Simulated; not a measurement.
# A crystal of cell content C2H6Cl2 at more than one level of theory

Plane-wave PAW calculations, scalar-relativistic unless spin-orbit coupling is named; Γ-centred meshes, relaxations with the symmetry kept. Pressure is positive in compression. No spin polarisation at the first level.

Cutoff 420 eV; k points 6×6×4 on the computed 10-atom cell (Γ-centred); Gaussian smearing, width 0.02 eV; no spin polarisation.

Structure relaxed with PBE+D3(BJ):

Space group Cmc2_1 (No. 36). a = 6.350 Å, b = 5.053 Å, c = 7.509 Å, α = 90.00°, β = 90.00°, γ = 90.00°
```json
{"atom": "H", "site": "4a", "symmetry": "m..", "x": "0.5000", "y": "0.9268", "z": "0.8624"}
{"atom": "H", "site": "8b", "symmetry": "1", "x": "0.3580", "y": "0.1505", "z": "0.0048"}
{"atom": "C", "site": "4a", "symmetry": "m..", "x": "0.5000", "y": "0.1221", "z": "0.9247"}
{"atom": "Cl", "site": "4a", "symmetry": "m..", "x": "0.5000", "y": "0.3671", "z": "0.7511"}
```

```csv
level,cell,cutoff (eV),k mesh,primitive cell,V (Å³/atom),P (GPa; residual where relaxed),gap on mesh (eV)
PBE+D3(BJ),relaxed,420,6×6×4,"a = 4.06 Å, b = 4.06 Å, c = 7.51 Å, α = 90.00°, β = 90.00°, γ = 77.02°",12.0,-0.02,5.55
PBEsol,relaxed,420,6×6×4,"a = 4.07 Å, b = 4.07 Å, c = 7.52 Å, α = 90.00°, β = 90.00°, γ = 76.87°",12.1,0.00,5.43
```

Cost: 2 runs of about 2.7 core-minutes in all, on Arm Neoverse V1 (shared hosts).